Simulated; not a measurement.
# MgTl (Pm-3m): electronic heat capacity and spin susceptibility from the density of states

Theory: DFT PBE, scalar-relativistic, plane waves, PAW.

Cutoff 420 eV; k points 12×12×12 on the computed 2-atom cell (Γ-centred); Gaussian smearing, width 0.10 eV; no spin polarisation.

Relaxed cell: Pm-3m, a = 3.693 Å, b = 3.693 Å, c = 3.693 Å, α = 90.00°, β = 90.00°, γ = 90.00°, 2 atoms in the primitive cell. Whether it is the stable form of this composition wasn't checked.

The density of states at the Fermi level is 0.803 states/eV in the cell of 2 atoms (1 formula unit; both spins, tetrahedra on a 18×18×18 mesh).

Task: What Sommerfeld coefficient and Pauli susceptibility does this give?

Result: Per formula unit N(E_F) = 0.803 states/eV. γ = (π²/3) k_B² N(E_F) N_A = 2.357 mJ/(mol K²) per state/eV, so γ = 1.9 mJ/(mol K²), a mole of formula units. χ_P = μ_B² N(E_F) N_A = 3.23×10⁻⁵ emu/mol per state/eV gives 2.6×10⁻⁵ emu/mol. This is the bare band result: a measured γ of the same phase is as a rule larger by a factor 1 + λ from phonons and spin fluctuations, the spin part of χ is larger by the Stoner factor, and a measured χ also holds orbital and core terms. N(E_F) at one energy is sensitive to the mesh where the density of states has sharp peaks.

Spin-orbit coupling is left out, which matters for the bands of heavy elements.

Cost: 1 run of about 0.38 core-minutes, on Arm Neoverse V1 (shared hosts).